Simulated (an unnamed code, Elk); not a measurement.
**Band table of CdO**

```
Cd O
1.0
     0.00000    2.36099    2.36099
     2.36099    0.00000    2.36099
     2.36099    2.36099    0.00000
Cd O
1 1
Direct
  0.00000 0.00000 0.00000
  0.50000 0.50000 0.50000
```

Atoms are numbered in the order listed.

Structure from Materials Project entry mp-1132 (possibly hypothetical), not relaxed further.

These are results of DFT, PBE, all-electron APW+lo, Dirac cores, scalar-relativistic bands (Elk 11.2.3 with local patches), not measurements.

Sampling and basis: a Γ-centred 11×11×11 k mesh, Fermi–Dirac smearing of 0.0544 eV, R·Kmax = 8 on the mean sphere radius, lmax = 10, no spin polarisation; the unnamed code's LAPW agrees with Elk's plain run of this crystal in finding no gap (where the two part, Elk's levels and gaps are left out).

Path points, in fractions of the reciprocal vectors: Γ (0.000, 0.000, 0.000), X (0.500, 0.000, 0.500), U (0.625, 0.250, 0.625), K (0.375, 0.375, 0.750), L (0.500, 0.500, 0.500), W (0.500, 0.250, 0.750). Levels in eV from the Fermi level; bands 4 to 15, counted from the lowest band of the run. The gap is zero.

```
# k(1/Å) point b4 b5 b6 b7 b8 b9 b10 b11 b12 b13 b14 b15
0.000 Γ -17.45 -6.86 -6.86 -6.86 -6.56 -6.56 -1.50 -1.50 -1.50 -0.62 14.64 16.84
0.190 - -17.41 -6.88 -6.84 -6.84 -6.67 -6.55 -2.04 -1.52 -1.52 0.23 14.01 15.74
0.380 - -17.29 -6.94 -6.93 -6.78 -6.78 -6.51 -2.57 -1.57 -1.57 1.54 13.08 13.98
0.570 - -17.13 -7.14 -7.03 -6.68 -6.68 -6.46 -2.89 -1.70 -1.70 2.82 11.55 12.30
0.760 - -16.99 -7.13 -7.13 -6.54 -6.54 -6.41 -3.17 -1.90 -1.90 3.75 9.63 11.72
0.950 - -16.89 -7.22 -6.81 -6.38 -6.38 -6.35 -3.55 -2.15 -2.15 4.03 8.59 11.32
1.141 - -16.84 -7.28 -6.32 -6.27 -6.25 -6.25 -4.06 -2.36 -2.36 3.82 8.31 11.09
1.331 X -16.83 -7.30 -6.30 -6.19 -6.19 -5.90 -4.41 -2.44 -2.44 3.67 8.29 11.02
1.487 - -16.82 -7.29 -6.39 -6.28 -6.20 -5.94 -4.27 -2.54 -2.30 3.88 8.30 10.51
1.644 - -16.78 -7.26 -6.59 -6.47 -6.23 -6.06 -3.94 -2.76 -1.92 4.43 8.33 9.51
1.801 U -16.75 -7.27 -6.83 -6.67 -6.28 -6.17 -3.51 -3.02 -1.43 5.20 8.39 8.40
1.964 - -16.73 -7.25 -6.93 -6.78 -6.28 -6.17 -3.44 -2.94 -1.39 5.54 7.98 8.61
2.127 - -16.73 -7.20 -7.00 -6.92 -6.26 -6.16 -3.45 -2.74 -1.50 5.90 7.72 8.87
2.290 - -16.73 -7.20 -7.00 -6.92 -6.26 -6.16 -3.45 -2.74 -1.50 5.90 7.72 8.87
2.453 - -16.73 -7.25 -6.93 -6.78 -6.28 -6.17 -3.44 -2.94 -1.39 5.54 7.98 8.61
2.616 K -16.75 -7.27 -6.83 -6.67 -6.28 -6.17 -3.51 -3.02 -1.43 5.20 8.39 8.40
2.792 - -16.72 -7.34 -7.07 -6.87 -6.35 -6.23 -3.25 -3.01 -0.87 6.11 7.19 8.57
2.969 - -16.74 -7.42 -7.21 -6.99 -6.44 -6.24 -3.41 -2.53 -0.45 5.71 7.46 8.89
3.145 - -16.83 -7.40 -7.25 -7.05 -6.54 -6.27 -3.49 -2.14 -0.27 4.58 8.70 9.42
3.322 - -16.97 -7.26 -7.17 -7.04 -6.64 -6.35 -3.45 -1.84 -0.37 3.45 10.18 10.21
3.498 - -17.14 -7.05 -7.01 -6.99 -6.73 -6.46 -3.24 -1.66 -0.68 2.32 11.28 11.88
3.674 - -17.30 -6.93 -6.89 -6.81 -6.80 -6.56 -2.78 -1.56 -1.06 1.19 12.58 13.75
3.851 - -17.41 -6.88 -6.85 -6.84 -6.63 -6.57 -2.09 -1.51 -1.38 0.10 13.94 15.61
4.027 Γ -17.45 -6.86 -6.86 -6.86 -6.56 -6.56 -1.50 -1.50 -1.50 -0.62 14.64 16.84
4.219 - -17.41 -6.89 -6.85 -6.85 -6.61 -6.61 -2.20 -1.41 -1.41 0.18 13.74 16.18
4.411 - -17.27 -6.98 -6.89 -6.89 -6.65 -6.65 -3.02 -1.16 -1.16 1.31 11.86 14.93
4.603 - -17.09 -7.17 -7.06 -7.06 -6.56 -6.56 -3.59 -0.83 -0.83 2.41 9.98 13.67
4.795 - -16.89 -7.43 -7.25 -7.25 -6.45 -6.45 -3.87 -0.51 -0.51 3.34 8.44 12.63
4.988 - -16.74 -7.66 -7.38 -7.38 -6.36 -6.36 -3.95 -0.28 -0.28 4.00 7.41 11.94
5.180 L -16.69 -7.76 -7.42 -7.42 -6.33 -6.33 -3.96 -0.19 -0.19 4.25 7.04 11.71
5.336 - -16.69 -7.71 -7.39 -7.38 -6.33 -6.33 -3.94 -0.44 -0.26 4.53 6.97 11.29
5.493 - -16.70 -7.58 -7.29 -7.28 -6.35 -6.33 -3.89 -1.04 -0.47 5.24 6.75 10.44
5.650 - -16.71 -7.41 -7.14 -7.14 -6.33 -6.32 -3.79 -1.74 -0.81 6.16 6.43 9.66
5.807 - -16.72 -7.26 -7.03 -6.99 -6.29 -6.23 -3.59 -2.42 -1.27 6.10 7.18 9.11
5.964 - -16.73 -7.12 -6.98 -6.94 -6.23 -6.08 -3.31 -2.92 -1.76 5.84 8.15 8.80
6.121 W -16.73 -7.03 -6.97 -6.97 -6.19 -6.00 -3.11 -3.11 -2.03 5.75 8.70 8.70
6.287 - -16.75 -7.13 -6.93 -6.77 -6.19 -5.99 -3.50 -2.81 -2.08 5.34 8.46 9.12
6.453 - -16.78 -7.23 -6.67 -6.53 -6.19 -5.98 -3.91 -2.60 -2.20 4.55 8.34 9.74
6.619 - -16.82 -7.28 -6.40 -6.30 -6.19 -5.94 -4.26 -2.48 -2.36 3.91 8.30 10.51
6.786 X -16.83 -7.30 -6.30 -6.19 -6.19 -5.90 -4.41 -2.44 -2.44 3.67 8.29 11.02
```

Wall times with 2 atoms in the input: unnamed code, 27 s, on one thread (processor not recorded). Time covers all that its run computed. The unnamed code was a development build.
